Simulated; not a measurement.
# MoWS4: the cost of one run

Program: an electronic-structure code. Level of theory: DFT PBE, scalar-relativistic, plane waves, PAW. These are calculated values, not measurements.

## (1) The starting structure

It takes space group P3m1 (No. 156, trigonal). Conventional cell: a = 3.185 Å, b = 3.185 Å, c = 21.614 Å, α = 90.00°, β = 90.00°, γ = 120.00°. Mo (site symmetry 3m) has 6 S at 2.41 Å in its first shell of neighbours. W (site symmetry 3m) is surrounded by 6 S at 2.41 Å. Around S (site symmetry 3m) lie 3 W at 2.41 Å. S (site symmetry 3m) has 3 Mo at 2.41 Å in its first shell of neighbours.

As a file:

```xyz
6
Lattice="3.1849 0.0000 0.0000 -1.5924 2.7582 0.0000 0.0000 0.0000 21.6141" Properties=species:S:1:pos:R:3 pbc="T T T"
Mo    0.0000    1.8388    3.2655
W     1.5924    0.9194    9.7433
S     0.0000    1.8388   11.3019
S     1.5924    0.9194    1.7153
S     1.5924    0.9194    4.8163
S     0.0000    1.8388    8.1840
```

The start is a polymorph listed in a database, not an invented cell.

## (2) Probe: one point on a coarse mesh

File input.yaml:

```yaml
crystal:
  lattice:
    - [3.18488886, 0.0, 0.0]
    - [-1.59244443, 2.75819466, 0.0]
    - [0.0, 0.0, 21.61407852]
  atoms:
    - { symbol: Mo, position: [0.33333333, 0.66666667, 0.15108383], spin: 1.0 }
    - { symbol: W, position: [0.66666667, 0.33333333, 0.45078614] }
    - { symbol: S, position: [0.33333333, 0.66666667, 0.5228973] }
    - { symbol: S, position: [0.66666667, 0.33333333, 0.07936176] }
    - { symbol: S, position: [0.66666667, 0.33333333, 0.22283272] }
    - { symbol: S, position: [0.33333333, 0.66666667, 0.37864327] }
basis:
  ecutwfc: 420
kpoints:
  mp_grid: { grid: [6, 6, 1] }
hamiltonian:
  xc: pbe
scf:
  occupations: { method: gaussian, width: 0.1 }
  lower_state_search: "off"
output:
  forces: true
  stress: true
  eigenvalues: true
  populations: true
magnetization:
  spin_polarized: true
```

The run is started by

```bash
dft run input.yaml --threads 1 --pin off --max-ram 2560MiB --backend cpu --events-out ev --progress --plain --runs-dir out
```

What time and memory should one allow on 1 thread of Arm Neoverse V1, shared host?

About 21 s, with a peak of 0.43 GiB.
